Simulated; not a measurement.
Space group Pm-3m (No. 221). a = 3.955 Å, b = 3.955 Å, c = 3.955 Å, α = 90.00°, β = 90.00°, γ = 90.00°
| atom | site | symmetry | x | y | z |
| --- | --- | --- | --- | --- | --- |
| Na | 1a | m-3m | 0.0000 | 0.0000 | 0.0000 |
| Mg | 1b | m-3m | 0.5000 | 0.5000 | 0.5000 |
| F | 3c | 4/mm.m | 0.5000 | 0.5000 | 0.0000 |

Equation of state of this NaMgF₃ structure (not necessarily the ground state), with shape and atoms relaxed at each volume where symmetry leaves them free. These are results of DFT PBE, scalar-relativistic, plane waves, PAW, not measurements.

Cutoff 420 eV; k points 6×6×6 on the computed 5-atom cell (Γ-centred); Gaussian smearing, width 0.02 eV; no spin polarisation.

| V (Å³/atom) | E − E(largest V) (meV/atom) | P (GPa) | gap on mesh (eV) |
| --- | --- | --- | --- |
| 10.885 | 26.26 | 11.70 | 6.55 |
| 11.256 | 3.41 | 8.04 | 6.38 |
| 11.627 | -11.44 | 4.93 | 6.22 |
| 11.998 | -19.75 | 2.28 | 6.07 |
| 12.369 | -22.37 | 0.03 | 5.92 |
| 12.740 | -20.16 | -1.90 | 5.79 |
| 13.111 | -13.82 | -3.54 | 5.66 |
| 13.606 | 0.00 | -5.36 | 5.50 |

Fit a third-order Birch–Murnaghan equation to E(V).

V0 = 12.37 Å³/atom, B0 = 69 GPa, B0' = 4.3.

Symmetry holds off the tilts and polar distortions that many cubic perovskites undergo.

Cost: 8 runs of about 0.46 core-minutes in all, on Arm Neoverse V2 (shared hosts).